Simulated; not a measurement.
A relaxation computed with an electronic-structure code, from input to last step.

```yaml
crystal:
  lattice:
    - [-2.28513761, 2.28513761, 10.03935452]
    - [2.28513761, -2.28513761, 10.03935452]
    - [2.28513761, 2.28513761, -10.03935452]
  atoms:
    - { symbol: Li, position: [0.32554913, 0.32554913, 0.0] }
    - { symbol: Li, position: [0.07554913, 0.57554913, 0.5] }
    - { symbol: Li, position: [0.42445087, 0.92445087, 0.5] }
    - { symbol: Li, position: [0.67445087, 0.67445087, 0.0] }
    - { symbol: Ag, position: [0.25, 0.75, 0.5] }
    - { symbol: Ag, position: [0.5, 0.5, 0.0] }
    - { symbol: Sn, position: [0.82845046, 0.82845046, 0.0] }
    - { symbol: Sn, position: [0.57845046, 0.07845046, 0.5] }
    - { symbol: Sn, position: [0.92154954, 0.42154954, 0.5] }
    - { symbol: Sn, position: [0.17154954, 0.17154954, 0.0] }
basis:
  ecutwfc: 420
kpoints:
  mp_grid: { grid: [10, 10, 10] }
hamiltonian:
  xc: pbe
scf:
  occupations: { method: gaussian, width: 0.1 }
output:
  forces: true
  stress: true
  eigenvalues: true
relax:
  adjacent_minimum: "off"
  f_tol: 0.02
  max_steps: 70
  cell: { stress_tol: 0.1 }
```

```bash
dft run input.yaml --threads 2 --pin off --max-ram 5120MiB --backend cpu --events-out ev --progress --plain --runs-dir out
```

Level of theory: DFT PBE, scalar-relativistic, plane waves, PAW.

Of 5 frames 5 are shown, positions in Å and forces in eV/Å; the SCF threshold varies from step to step. Steps run on the plane waves of an earlier cell, with a Pulay correction in the pressure. The basis is chosen afresh for the last frame, the zero of the energies, and at times for earlier ones too; energy and pressure step there, also at an unchanged geometry. The mark taken_back stands on steps that the optimiser undid.

```xyz
10
Lattice="-2.2851 2.2851 10.0394 2.2851 -2.2851 10.0394 2.2851 2.2851 -10.0394" Properties=species:S:1:pos:R:3:forces:R:3 pbc="T T T" step=1 free_energy_over_end_meV_per_atom=2.82 pressure_GPa=1.41
Li    0.0000    0.0000    6.5366    0.0000    0.0000   -0.0015
Li    2.2851    0.0000    1.5169    0.0000    0.0000   -0.0015
Li    2.2851    0.0000    8.5224    0.0000    0.0000    0.0015
Li    0.0000    0.0000   13.5421    0.0000    0.0000    0.0015
Ag    2.2851    0.0000    5.0197    0.0000    0.0000    0.0000
Ag    0.0000    0.0000   10.0394    0.0000    0.0000    0.0000
Sn    0.0000    0.0000   16.6342    0.0000    0.0000   -0.0676
Sn    0.0000    2.2851    1.5752    0.0000    0.0000   -0.0676
Sn    0.0000    2.2851    8.4642    0.0000    0.0000    0.0676
Sn    0.0000    0.0000    3.4445    0.0000    0.0000    0.0676
10
Lattice="-2.3284 2.3284 10.2168 2.3284 -2.3284 10.2168 2.3284 2.3284 -10.2168" Properties=species:S:1:pos:R:3:forces:R:3 pbc="T T T" step=2 free_energy_over_end_meV_per_atom=3.65 pressure_GPa=-1.04 taken_back
Li    0.0000    0.0000    6.6408    0.0000    0.0000    0.0395
Li    2.3284    0.0000    1.5324    0.0000    0.0000    0.0395
Li    2.3284    0.0000    8.6845    0.0000    0.0000   -0.0395
Li    0.0000    0.0000   13.7929    0.0000    0.0000   -0.0395
Ag    2.3284    0.0000    5.1084    0.0000    0.0000    0.0000
Ag    0.0000    0.0000   10.2168    0.0000    0.0000    0.0000
Sn    0.0000    0.0000   16.8944    0.0000    0.0000    0.2583
Sn    0.0000    2.3284    1.5691    0.0000    0.0000    0.2583
Sn    0.0000    2.3284    8.6477    0.0000    0.0000   -0.2583
Sn    0.0000    0.0000    3.5393    0.0000    0.0000   -0.2583
10
Lattice="-2.3064 2.3064 10.1123 2.3064 -2.3064 10.1123 2.3064 2.3064 -10.1123" Properties=species:S:1:pos:R:3:forces:R:3 pbc="T T T" step=3 free_energy_over_end_meV_per_atom=0.17 pressure_GPa=0.20
Li    0.0000    0.0000    6.5834    0.0000    0.0000   -0.0040
Li    2.3064    0.0000    1.5272    0.0000    0.0000   -0.0040
Li    2.3064    0.0000    8.5851    0.0000    0.0000    0.0040
Li    0.0000    0.0000   13.6412    0.0000    0.0000    0.0040
Ag    2.3064    0.0000    5.0561    0.0000    0.0000    0.0000
Ag    0.0000    0.0000   10.1123    0.0000    0.0000    0.0000
Sn    0.0000    0.0000   16.7512    0.0000    0.0000   -0.0160
Sn    0.0000    2.3064    1.5827    0.0000    0.0000   -0.0160
Sn    0.0000    2.3064    8.5295    0.0000    0.0000    0.0160
Sn    0.0000    0.0000    3.4734    0.0000    0.0000    0.0160
10
Lattice="-2.3105 2.3105 10.1187 2.3105 -2.3105 10.1187 2.3105 2.3105 -10.1187" Properties=species:S:1:pos:R:3:forces:R:3 pbc="T T T" step=4 free_energy_over_end_meV_per_atom=0.12 pressure_GPa=0.01
Li    0.0000    0.0000    6.5859    0.0000    0.0000   -0.0001
Li    2.3105    0.0000    1.5265    0.0000    0.0000   -0.0001
Li    2.3105    0.0000    8.5922    0.0000    0.0000    0.0001
Li    0.0000    0.0000   13.6515    0.0000    0.0000    0.0001
Ag    2.3105    0.0000    5.0594    0.0000    0.0000    0.0000
Ag    0.0000    0.0000   10.1187    0.0000    0.0000    0.0000
Sn    0.0000    0.0000   16.7604    0.0000    0.0000    0.0002
Sn    0.0000    2.3105    1.5823    0.0000    0.0000    0.0002
Sn    0.0000    2.3105    8.5364    0.0000    0.0000   -0.0002
Sn    0.0000    0.0000    3.4771    0.0000    0.0000   -0.0002
10
Lattice="-2.3105 2.3105 10.1187 2.3105 -2.3105 10.1187 2.3105 2.3105 -10.1187" Properties=species:S:1:pos:R:3:forces:R:3 pbc="T T T" step=5 free_energy_over_end_meV_per_atom=0.00 pressure_GPa=0.01
Li    0.0000    0.0000    6.5859    0.0000    0.0000   -0.0001
Li    2.3105    0.0000    1.5265    0.0000    0.0000   -0.0001
Li    2.3105    0.0000    8.5922    0.0000    0.0000    0.0001
Li    0.0000    0.0000   13.6515    0.0000    0.0000    0.0001
Ag    2.3105    0.0000    5.0594    0.0000    0.0000    0.0000
Ag    0.0000    0.0000   10.1187    0.0000    0.0000    0.0000
Sn    0.0000    0.0000   16.7604    0.0000    0.0000    0.0001
Sn    0.0000    2.3105    1.5823    0.0000    0.0000    0.0001
Sn    0.0000    2.3105    8.5364    0.0000    0.0000   -0.0001
Sn    0.0000    0.0000    3.4771    0.0000    0.0000   -0.0001
```

The run took 100 s on 2 threads of Intel(R) Xeon(R) 6975P-C (Granite Rapids), on a shared host, peak memory 1.2 GiB.